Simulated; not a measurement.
MnPd: strain energy, fitted

MnPd, Pm-3m, a = 3.124 Å. The structure is a Materials Project entry; whether it is the stable form wasn't checked. The program: PBE, PAW, 420 eV, Γ-centred 14×14×14 mesh on 2 atoms, Gaussian smearing 0.10 eV; collinear spin, largest moment 4.0 μB. Series: shear of c along a, cell held, atoms fixed by symmetry; x is the strain in per cent (engineering shear). y is the free energy over the unstrained cell, V0 = 15.238 Å³/atom. Symmetry makes y even in x.

| x (%) | y (meV/atom) |
| --- | --- |
| 0.0 | 0.00 |
| 1.0 | 0.39 |
| 2.0 | 1.54 |
| 3.0 | 3.47 |
| 4.0 | 6.18 |
| 6.0 | ? |

Q: Fit y = c2 x² + c4 x⁴ to the other rows, turn c2 into a modulus, and predict the missing energy.

A: Least squares on the rows shown. y = 0.3848 x² + 8.718×10⁻⁵ x⁴. In eV per unit strain² c2 is 3.848; this is the shear stiffness (E = ½ C V0 γ²): 2 × 3.848 × 160.2 / (15.238) = 81 GPa. At x = 6.0 the fit asked for gives 13.97 meV/atom. The run gave 13.92 meV/atom, so the fit is 0.05 meV/atom too high, a small miss on the scale of the series. The form still works here, 50 % of the fitted range beyond its end.

Only parallel moments were tried here. The moments are parallel here; the real alloy orders antiferromagnetically, with another cell and stiffness.

Time and hardware: 6 of the runs behind this (PBE single point; inputs of 2 atoms) took 18 s to 1.7 min of wall time each (median 73 s), on one thread (processor not recorded). The program was a development build.
